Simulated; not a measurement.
**Ta2CS2: consecutive steps of a trajectory**

The calculation used DFT PBEsol, scalar-relativistic, plane waves, PAW. Settings: plane waves to 420 eV, k-mesh 3×3×4 (shifted by 0.0, 0.0, 0.5 steps), Fermi–Dirac smearing 0.05 eV. The mesh is coarse. Spin–orbit coupling is left out, which can shift energies with elements as heavy as these. No spin polarisation.

20 atoms, starting at 1.03 times the perfect crystal's volume (space group R-3m); Langevin thermostat at 300 K (friction 0.02 fs⁻¹), fixed cell; 138 steps of 2 fs. The run is short and not equilibrated.

Positions in Å, velocities in 0.01 Å/fs, forces in eV/Å; dE is the potential energy from the first frame shown.

```xyz
20
Lattice="-6.5621 0.0000 0.0000 -3.2810 5.6829 0.0000 -3.2810 1.8943 -8.7572" Properties=species:S:1:pos:R:3:v100:R:3:forces:R:3 pbc="T T T" time_fs=92.00 dE_eV=0.0000 T_K=441
Ta   -3.3768    3.6392   -1.0220   -0.1792    0.0954   -0.2090    0.7227    0.4745   -0.1176
Ta   -1.6452    0.9504   -1.1090    0.1864   -0.0399   -0.0768    0.9048   -0.5656    0.9965
Ta   -6.4536    3.7926   -1.0890   -0.1272    0.0307   -0.2151   -1.2967   -0.6364    0.3918
Ta   -4.9423    0.8269   -1.0701   -0.1758   -0.0425    0.2270   -0.4931    0.2872   -0.2097
Ta   -9.8030    3.6980   -7.4777   -0.0097   -0.1723    0.1282   -0.4727    0.0073   -0.3698
Ta  -11.5637    6.5682   -7.4678   -0.1861   -0.0965   -0.0445    0.4395   -0.4279   -0.3250
Ta   -6.5641    3.7152   -7.4588    0.0630    0.0868    0.0511    0.3244    0.0586   -0.2746
Ta   -8.1901    6.5847   -7.4374    0.0461   -0.0220   -0.2215   -0.0766   -0.0159   -0.1029
C    -6.5717    1.8636   -8.6644   -0.9799    0.8074    0.5484    0.2339   -0.4953    0.2489
C    -4.9674    2.6849    0.1631   -0.7098    0.1208   -0.3177    0.7133    1.2035   -0.6518
C    -3.3073    1.7424   -8.6378    0.1418   -0.3783    0.6913   -0.1554    1.2848   -0.3751
C    -1.5688    2.8307    0.0835    0.4885    0.2359    0.4960   -0.8473   -0.5002    0.1464
S    -6.5897    5.5041   -5.7698   -0.1863    0.5160    0.0652    0.0490    0.9776   -0.7893
S    -4.7906    2.8592   -5.8199   -0.6083    0.1091    0.2193   -0.8759   -0.8432   -0.3456
S    -9.9234    5.6592   -5.9906    0.5934   -0.4089   -0.6959    0.7736   -0.3012    1.4314
S    -8.1309    2.7965   -5.8635    0.1950   -0.6088   -0.5929   -0.6006   -0.3642    0.1933
S    -6.5905    1.9533   -2.7739   -0.1696   -0.0044   -0.2639    0.2425   -0.6939    1.0106
S    -8.3294    4.6459   -2.6339    0.0100   -0.0262    0.3683    0.6815   -0.0328   -0.0488
S    -3.2850    1.7464   -2.6369    0.2326   -0.2333    0.2139   -0.5130    0.6458   -0.6345
S    -4.9180    4.7086   -2.6852    0.1531   -0.1673    0.2931    0.2461   -0.0629   -0.1743
20
Lattice="-6.5621 0.0000 0.0000 -3.2810 5.6829 0.0000 -3.2810 1.8943 -8.7572" Properties=species:S:1:pos:R:3:v100:R:3:forces:R:3 pbc="T T T" time_fs=94.00 dE_eV=0.0487 T_K=414
Ta   -3.3803    3.6414   -1.0265   -0.1651    0.1271   -0.2431    0.7783    0.3733    0.0510
Ta   -1.6416    0.9494   -1.1107    0.1665   -0.0677   -0.0881    0.9021   -0.5550    1.1494
Ta   -6.4556    3.7930   -1.0932   -0.0743    0.0071   -0.2074   -1.3606   -0.5544    0.5308
Ta   -4.9456    0.8259   -1.0655   -0.1523   -0.0551    0.2374   -0.5504    0.3545   -0.2489
Ta   -9.8032    3.6949   -7.4749   -0.0128   -0.1301    0.1502   -0.5185   -0.0453   -0.3853
Ta  -11.5679    6.5655   -7.4692   -0.2271   -0.1738   -0.0999    0.5221   -0.4759   -0.2416
Ta   -6.5626    3.7173   -7.4577    0.0829    0.1236    0.0656    0.2676    0.1981   -0.3204
Ta   -8.1886    6.5837   -7.4416    0.1048   -0.0850   -0.1942   -0.1716    0.0469   -0.0916
C    -6.5903    1.8792   -8.6522   -0.8556    0.7343    0.6526    0.5171   -0.7776    0.0598
C    -4.9822    2.6885    0.1573   -0.7459    0.2367   -0.2602    0.9548    1.1390   -0.5973
C    -3.3056    1.7364   -8.6243    0.0298   -0.2143    0.6334   -0.1988    1.4013   -0.5985
C    -1.5598    2.8338    0.0948    0.4009    0.0667    0.6256   -1.0082   -0.5735   -0.0244
S    -6.5940    5.5148   -5.7697   -0.2383    0.5521   -0.0515    0.0688    0.8867   -0.7761
S    -4.8032    2.8611   -5.8165   -0.6448    0.0839    0.1132   -0.7834   -0.8415   -0.3840
S    -9.9114    5.6532   -6.0029    0.6058   -0.1900   -0.5357    0.6418   -0.2495    1.5873
S    -8.1283    2.7858   -5.8738    0.0709   -0.4517   -0.4330   -0.6217   -0.2796    0.3535
S    -6.5934    1.9533   -2.7766   -0.1198    0.0083   -0.0037    0.2537   -0.6978    1.0276
S    -8.3295    4.6451   -2.6280   -0.0161   -0.0508    0.2243    0.6784   -0.0241   -0.1305
S    -3.2802    1.7423   -2.6311    0.2378   -0.1694    0.3721   -0.5844    0.6755   -0.6802
S    -4.9135    4.7043   -2.6795    0.3023   -0.2670    0.2777    0.2128   -0.0009   -0.2805
20
Lattice="-6.5621 0.0000 0.0000 -3.2810 5.6829 0.0000 -3.2810 1.8943 -8.7572" Properties=species:S:1:pos:R:3:v100:R:3:forces:R:3 pbc="T T T" time_fs=96.00 dE_eV=0.1019 T_K=371
Ta   -3.3832    3.6443   -1.0308   -0.1273    0.1551   -0.1859    0.8384    0.2892    0.2103
Ta   -1.6383    0.9479   -1.1123    0.1637   -0.0772   -0.0734    0.9062   -0.5467    1.3054
Ta   -6.4574    3.7932   -1.0972   -0.1098    0.0110   -0.1878   -1.4306   -0.4877    0.6601
Ta   -4.9486    0.8248   -1.0613   -0.1561   -0.0578    0.1799   -0.5941    0.4239   -0.2765
Ta   -9.8036    3.6928   -7.4721   -0.0268   -0.0865    0.1292   -0.5430   -0.0847   -0.4075
Ta  -11.5725    6.5616   -7.4714   -0.2332   -0.2230   -0.1236    0.5960   -0.4846   -0.1535
Ta   -6.5614    3.7198   -7.4571    0.0411    0.1330   -0.0073    0.2089    0.3120   -0.3488
Ta   -8.1867    6.5819   -7.4454    0.0792   -0.0882   -0.1832   -0.2516    0.1272   -0.1012
C    -6.6066    1.8925   -8.6396   -0.7508    0.5727    0.5947    0.7537   -1.0125   -0.1282
C    -4.9950    2.6940    0.1512   -0.5261    0.3073   -0.3468    1.1532    1.0398   -0.5341
C    -3.3050    1.7345   -8.6152    0.0248    0.0313    0.2635   -0.2203    1.4570   -0.7626
C    -1.5530    2.8365    0.1057    0.2690    0.1965    0.4475   -1.1294   -0.6437   -0.1840
S    -6.5995    5.5270   -5.7717   -0.3078    0.6631   -0.1499    0.1014    0.7862   -0.7375
S    -4.8148    2.8623   -5.8147   -0.5123    0.0376    0.0695   -0.7036   -0.8304   -0.4059
S    -9.8991    5.6485   -6.0134    0.6132   -0.2793   -0.5132    0.4932   -0.1995    1.7190
S    -8.1269    2.7773   -5.8823    0.0651   -0.3967   -0.4189   -0.6296   -0.2080    0.4807
S    -6.5969    1.9533   -2.7768   -0.2293   -0.0126   -0.0189    0.2722   -0.7060    1.0155
S    -8.3294    4.6443   -2.6236    0.0201   -0.0276    0.2090    0.6788   -0.0082   -0.1990
S    -3.2747    1.7399   -2.6234    0.3119   -0.0745    0.3894   -0.6695    0.6907   -0.7581
S    -4.9084    4.6972   -2.6739    0.2036   -0.4412    0.2730    0.1697    0.0860   -0.3941
20
Lattice="-6.5621 0.0000 0.0000 -3.2810 5.6829 0.0000 -3.2810 1.8943 -8.7572" Properties=species:S:1:pos:R:3:v100:R:3:forces:R:3 pbc="T T T" time_fs=98.00 dE_eV=0.1514 T_K=368
Ta   -3.3857    3.6480   -1.0337   -0.1255    0.2172   -0.1067    0.9028    0.2186    0.3354
Ta   -1.6353    0.9467   -1.1133    0.1433   -0.0462   -0.0200    0.9030   -0.5430    1.4396
Ta   -6.4595    3.7937   -1.1014   -0.0940    0.0405   -0.2280   -1.5074   -0.4464    0.7863
Ta   -4.9519    0.8238   -1.0576   -0.1673   -0.0383    0.1885   -0.6277    0.4835   -0.3017
Ta   -9.8040    3.6911   -7.4700   -0.0106   -0.0794    0.0811   -0.5519   -0.1131   -0.4545
Ta  -11.5771    6.5573   -7.4740   -0.2291   -0.2008   -0.1265    0.6348   -0.4608   -0.0865
Ta   -6.5612    3.7221   -7.4573   -0.0262    0.0913   -0.0167    0.1625    0.4086   -0.3620
Ta   -8.1850    6.5799   -7.4491    0.0912   -0.1145   -0.1962   -0.3196    0.2188   -0.1260
C    -6.6214    1.9030   -8.6269   -0.7187    0.4661    0.6610    0.9563   -1.1958   -0.3147
C    -5.0051    2.7011    0.1429   -0.4748    0.3867   -0.4697    1.2832    0.9117   -0.4350
C    -3.3068    1.7360   -8.6110   -0.2051    0.1188    0.1546   -0.2007    1.4625   -0.8543
C    -1.5500    2.8399    0.1151    0.0237    0.1319    0.4818   -1.1925   -0.7255   -0.3209
S    -6.6058    5.5403   -5.7764   -0.3221    0.6696   -0.3189    0.1409    0.6777   -0.6704
S    -4.8251    2.8631   -5.8148   -0.5241    0.0367   -0.0747   -0.6387   -0.8139   -0.4138
S    -9.8874    5.6429   -6.0238    0.5532   -0.2789   -0.5140    0.3409   -0.1371    1.8440
S    -8.1262    2.7701   -5.8900    0.0030   -0.3242   -0.3430   -0.6341   -0.1434    0.5894
S    -6.6005    1.9525   -2.7760   -0.1263   -0.0635    0.1025    0.2901   -0.7149    0.9905
S    -8.3286    4.6424   -2.6198    0.0585   -0.1648    0.1687    0.6731    0.0229   -0.2645
S    -3.2700    1.7395   -2.6141    0.1555    0.0344    0.5367   -0.7480    0.6876   -0.8587
S    -4.9044    4.6877   -2.6681    0.1938   -0.5043    0.3072    0.1330    0.2017   -0.5223
20
Lattice="-6.5621 0.0000 0.0000 -3.2810 5.6829 0.0000 -3.2810 1.8943 -8.7572" Properties=species:S:1:pos:R:3:v100:R:3:forces:R:3 pbc="T T T" time_fs=100.00 dE_eV=0.1879 T_K=369
Ta   -3.3880    3.6528   -1.0357   -0.1063    0.2610   -0.0865    0.9812    0.1623    0.4377
Ta   -1.6321    0.9457   -1.1137    0.1686   -0.0517   -0.0273    0.8753   -0.5343    1.5481
Ta   -6.4617    3.7946   -1.1064   -0.1283    0.0548   -0.2779   -1.5983   -0.4176    0.9178
Ta   -4.9549    0.8229   -1.0539   -0.1317   -0.0475    0.1840   -0.6537    0.5386   -0.3303
Ta   -9.8047    3.6899   -7.4684   -0.0656   -0.0394    0.0823   -0.5401   -0.1159   -0.5298
Ta  -11.5823    6.5533   -7.4768   -0.2885   -0.1991   -0.1618    0.6644   -0.4244   -0.0268
Ta   -6.5616    3.7235   -7.4577   -0.0050    0.0511   -0.0221    0.1110    0.4954   -0.3831
Ta   -8.1834    6.5779   -7.4533    0.0757   -0.0881   -0.2176   -0.3854    0.3145   -0.1540
C    -6.6338    1.9114   -8.6158   -0.5042    0.3662    0.4351    1.1167   -1.3409   -0.4777
C    -5.0137    2.7105    0.1310   -0.3711    0.5455   -0.7084    1.3636    0.7401   -0.2745
C    -3.3092    1.7408   -8.6093   -0.0374    0.3628    0.0134   -0.1775    1.4208   -0.9067
C    -1.5517    2.8422    0.1255   -0.1922    0.0996    0.5497   -1.1887   -0.7946   -0.4678
S    -6.6116    5.5529   -5.7829   -0.2633    0.5883   -0.3330    0.1751    0.5781   -0.5836
S    -4.8348    2.8642   -5.8172   -0.4411    0.0741   -0.1649   -0.5842   -0.8051   -0.3961
S    -9.8774    5.6368   -6.0325    0.4500   -0.3259   -0.3617    0.2050   -0.0613    1.9401
S    -8.1267    2.7638   -5.8976   -0.0504   -0.3079   -0.4205   -0.6326   -0.0848    0.6953
S    -6.6035    1.9501   -2.7729   -0.1739   -0.1716    0.2081    0.3035   -0.7154    0.9386
S    -8.3266    4.6395   -2.6170    0.1423   -0.1223    0.1098    0.6554    0.0655   -0.3226
S    -3.2689    1.7424   -2.6043   -0.0493    0.2550    0.4396   -0.7819    0.6536   -0.9556
S    -4.9004    4.6784   -2.6616    0.2037   -0.4156    0.3329    0.0911    0.3253   -0.6690
20
Lattice="-6.5621 0.0000 0.0000 -3.2810 5.6829 0.0000 -3.2810 1.8943 -8.7572" Properties=species:S:1:pos:R:3:v100:R:3:forces:R:3 pbc="T T T" time_fs=102.00 dE_eV=0.2006 T_K=349
Ta   -3.3900    3.6576   -1.0372   -0.0883    0.2231   -0.0652    1.0758    0.1372    0.5157
Ta   -1.6284    0.9445   -1.1140    0.2006   -0.0652    0.0009    0.8195   -0.5167    1.6373
Ta   -6.4638    3.7960   -1.1116   -0.0837    0.0839   -0.2391   -1.7051   -0.4039    1.0413
Ta   -4.9572    0.8221   -1.0500   -0.1045   -0.0384    0.2005   -0.6634    0.6222   -0.3610
Ta   -9.8057    3.6891   -7.4675   -0.0277   -0.0393    0.0077   -0.5121   -0.0811   -0.6200
Ta  -11.5875    6.5490   -7.4801   -0.2344   -0.2341   -0.1595    0.6793   -0.3894    0.0216
Ta   -6.5615    3.7242   -7.4583    0.0115    0.0203   -0.0385    0.0416    0.5585   -0.4085
Ta   -8.1817    6.5765   -7.4575    0.0914   -0.0462   -0.2073   -0.4339    0.4253   -0.1757
C    -6.6443    1.9157   -8.6080   -0.5408    0.0536    0.3405    1.2514   -1.4130   -0.5894
C    -5.0192    2.7268    0.1193   -0.1818    1.0631   -0.4477    1.3796    0.4564   -0.0960
C    -3.3099    1.7490   -8.6111   -0.0270    0.4422   -0.1949   -0.1885    1.3194   -0.9026
C    -1.5596    2.8417    0.1357   -0.5922   -0.1565    0.4531   -1.0934   -0.8233   -0.6068
S    -6.6165    5.5650   -5.7889   -0.2248    0.6119   -0.2653    0.2009    0.4817   -0.5076
S    -4.8439    2.8656   -5.8210   -0.4686    0.0725   -0.2187   -0.5306   -0.7999   -0.3642
S    -9.8691    5.6309   -6.0385    0.3744   -0.2635   -0.2364    0.0936    0.0150    1.9893
S    -8.1280    2.7571   -5.9068   -0.0814   -0.3589   -0.4906   -0.6263   -0.0217    0.8100
S    -6.6066    1.9474   -2.7680   -0.1342   -0.1030    0.2699    0.3227   -0.7107    0.8646
S    -8.3234    4.6363   -2.6148    0.1833   -0.1912    0.1157    0.6261    0.1141   -0.3765
S    -3.2698    1.7471   -2.5954   -0.0367    0.2120    0.4546   -0.7892    0.6010   -1.0383
S    -4.8970    4.6718   -2.6544    0.1367   -0.2502    0.3860    0.0520    0.4290   -0.8331
20
Lattice="-6.5621 0.0000 0.0000 -3.2810 5.6829 0.0000 -3.2810 1.8943 -8.7572" Properties=species:S:1:pos:R:3:v100:R:3:forces:R:3 pbc="T T T" time_fs=104.00 dE_eV=0.1892 T_K=371
Ta   -3.3915    3.6620   -1.0388   -0.0622    0.2162   -0.0975    1.1719    0.1375    0.5807
Ta   -1.6234    0.9427   -1.1137    0.3020   -0.1225    0.0337    0.7331   -0.4908    1.7107
Ta   -6.4660    3.7979   -1.1166   -0.1420    0.0997   -0.2568   -1.8110   -0.4191    1.1564
Ta   -4.9596    0.8215   -1.0464   -0.1323   -0.0230    0.1592   -0.6513    0.7207   -0.3872
Ta   -9.8065    3.6883   -7.4676   -0.0595   -0.0438   -0.0200   -0.4864   -0.0140   -0.6920
Ta  -11.5917    6.5446   -7.4839   -0.1855   -0.2058   -0.2259    0.6558   -0.3602    0.0420
Ta   -6.5611    3.7246   -7.4590    0.0278    0.0193   -0.0318   -0.0467    0.5688   -0.4432
Ta   -8.1800    6.5756   -7.4617    0.0746   -0.0420   -0.2060   -0.4683    0.5428   -0.1901
C    -6.6538    1.9141   -8.6032   -0.3966   -0.2070    0.1290    1.3713   -1.3848   -0.6532
C    -5.0216    2.7478    0.1107   -0.0566    1.0046   -0.4054    1.3372    0.1000    0.0498
C    -3.3110    1.7597   -8.6169   -0.0836    0.6198   -0.3860   -0.1849    1.1540   -0.8289
C    -1.5738    2.8362    0.1445   -0.8132   -0.3890    0.4222   -0.9058   -0.7796   -0.7186
S    -6.6201    5.5763   -5.7954   -0.1356    0.5197   -0.3825    0.2208    0.3887   -0.4300
S    -4.8534    2.8658   -5.8260   -0.4728   -0.0513   -0.2763   -0.4654   -0.7853   -0.3235
S    -9.8619    5.6259   -6.0414    0.3414   -0.2313   -0.0457   -0.0056    0.0712    1.9865
S    -8.1295    2.7502   -5.9169   -0.0690   -0.3280   -0.5154   -0.6239    0.0394    0.9269
S    -6.6091    1.9452   -2.7625   -0.1235   -0.1127    0.2791    0.3479   -0.7066    0.7776
S    -8.3199    4.6325   -2.6126    0.1606   -0.1893    0.1044    0.5949    0.1704   -0.4312
S    -3.2702    1.7512   -2.5863   -0.0043    0.1956    0.4452   -0.7988    0.5497   -1.1236
S    -4.8942    4.6684   -2.6464    0.1491   -0.0830    0.4061    0.0153    0.4971   -1.0092
```

Question: What is the next frame? The thermostat's random kicks make it one of many possible.

Answer:
```xyz
20
Lattice="-6.5621 0.0000 0.0000 -3.2810 5.6829 0.0000 -3.2810 1.8943 -8.7572" Properties=species:S:1:pos:R:3:v100:R:3:forces:R:3 pbc="T T T" time_fs=106.00 dE_eV=0.1530 T_K=378
Ta   -3.3920    3.6663   -1.0406    0.0131    0.2181   -0.0754    1.2368    0.1548    0.6375
Ta   -1.6179    0.9401   -1.1130    0.2465   -0.1363    0.0359    0.6131   -0.4508    1.7607
Ta   -6.4694    3.7995   -1.1218   -0.1980    0.0647   -0.2666   -1.8910   -0.4507    1.2733
Ta   -4.9621    0.8210   -1.0437   -0.1178   -0.0237    0.1076   -0.6089    0.8117   -0.4002
Ta   -9.8079    3.6867   -7.4678   -0.0756   -0.1180    0.0050   -0.4730    0.0838   -0.7528
Ta  -11.5953    6.5409   -7.4888   -0.1778   -0.1634   -0.2609    0.6269   -0.3318    0.0369
Ta   -6.5608    3.7247   -7.4598    0.0014   -0.0073   -0.0416   -0.1518    0.5187   -0.4986
Ta   -8.1786    6.5749   -7.4652    0.0657   -0.0324   -0.1446   -0.4875    0.6484   -0.2155
C    -6.6580    1.9082   -8.6041   -0.0168   -0.3787   -0.2149    1.4151   -1.2800   -0.6475
C    -5.0232    2.7686    0.1037   -0.1151    1.0440   -0.2814    1.2808   -0.2494    0.1666
C    -3.3132    1.7734   -8.6252   -0.1396    0.7301   -0.4290   -0.1643    0.9206   -0.7115
C    -1.5938    2.8273    0.1507   -1.1611   -0.4933    0.1899   -0.6353   -0.6862   -0.7876
S    -6.6220    5.5858   -5.8042   -0.0469    0.4212   -0.4920    0.2351    0.3085   -0.3315
S    -4.8623    2.8644   -5.8310   -0.4181   -0.0924   -0.2245   -0.4023   -0.7640   -0.2785
S    -9.8555    5.6211   -6.0407    0.2908   -0.2525    0.1100   -0.1005    0.1184    1.9250
S    -8.1313    2.7436   -5.9271   -0.1102   -0.3289   -0.5074   -0.6194    0.0870    1.0359
S    -6.6126    1.9418   -2.7554   -0.2239   -0.2314    0.4290    0.3870   -0.6940    0.6619
S    -8.3156    4.6280   -2.6105    0.2655   -0.2596    0.0989    0.5512    0.2298   -0.4950
S    -3.2713    1.7554   -2.5789   -0.1085    0.2283    0.2966   -0.7987    0.4957   -1.1914
S    -4.8927    4.6676   -2.6383   -0.0009    0.0081    0.4049   -0.0133    0.5296   -1.1877
```

Cost: 1 run of about 53 core-minutes (earlier runs that led there not counted), on Intel Xeon 6975P-C (Granite Rapids) (shared hosts).